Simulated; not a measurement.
Infrared modes and screening in Nb2O5 (C2/m)

Perturbation theory with PBEsol on the PBEsol cell, ground state and force constants on a 6×6×6 mesh. The values are computed, spin-unpolarised, and not measurements.

Space group C2/m (No. 12), monoclinic; conventional cell a = 12.868 Å, b = 3.820 Å, c = 3.958 Å, β = 90.7°, 13.90 Å³ an atom. Nb is surrounded by 6 O at 1.78–2.19 Å; O is surrounded by 2 Nb at 1.78–2.17 Å; O is surrounded by 2 Nb at 1.90 Å; O is surrounded by 3 Nb at 1.99–2.19 Å.

```
CELL_PARAMETERS angstrom
6.43409 -1.91018 0.01035
6.43409 1.91018 0.01035
-0.05176 0.00000 3.95815
ATOMIC_POSITIONS crystal
Nb 0.85338 0.85338 0.93766
Nb 0.14662 0.14662 0.06234
O 0.85110 0.85110 0.48680
O 0.14890 0.14890 0.51320
O 0.00000 0.00000 0.00000
O 0.68483 0.68483 0.00374
O 0.31517 0.31517 0.99626
```

Optical modes without the longitudinal term:

| ω (cm⁻¹) | degeneracy | IR intensity, summed over the level ((D/Å)²/amu) |
| --- | --- | --- |
| 119 | 1 | 0.00 |
| 134 | 1 | 0.00 |
| 143 | 1 | 3.46 |
| 200 | 1 | 26.81 |
| 208 | 1 | 0.00 |
| 214 | 1 | 29.33 |
| 224 | 1 | 0.00 |
| 286 | 1 | 0.00 |
| 294 | 1 | 2.97 |
| 305 | 1 | 22.89 |
| 348 | 1 | 0.00 |
| 365 | 1 | 40.54 |
| 485 | 1 | 0.00 |
| 485 | 1 | 77.72 |
| 632 | 1 | 0.00 |
| 680 | 1 | 103.01 |
| 695 | 1 | 0.00 |
| 812 | 1 | 42.54 |

All optical modes at Γ are real, from 119 to 812 cm⁻¹ without the longitudinal term; this says nothing of other wave vectors. With the long-range field the highest mode reaches 971 cm⁻¹. Of the real levels 9 are infrared active, the strongest at 680 cm⁻¹.

The clamped-ion dielectric constant comes out as a tensor with principal values 5.09, 5.12, 5.54. With the ions relaxed, ε⁰ is a tensor with principal values 14.4, 30.0, 30.2. Born charges, averaged over directions: Nb +7.07, O -3.02 to -2.59 e.

For comparison, on the r2SCAN cell the mean ε∞ is 5.07 with PBE (ground state on 6×6×6; least gap 2.33 eV).

Spin-orbit coupling is left out.

Run times: 6 timed runs behind this needed 11 s to 6.7 min of wall time each (median 47 s), on 2 threads of AMD EPYC 7R13 (Zen 3). For example: PBE band structure (7 atoms), 11 s; PBE relaxation (7 atoms), 32 s; PBEsol relaxation (7 atoms), 39 s; r2SCAN relaxation (7 atoms), 56 s; PBEsol phonon run, 6.7 min. Launch command: `dft run input.yaml --threads 2 --pin off --max-ram 29491MiB --backend cpu --events-out ev --progress --plain --runs-dir out`. This isn't a like-for-like benchmark. The hosts were shared, so the times are rough. The program was a development build.
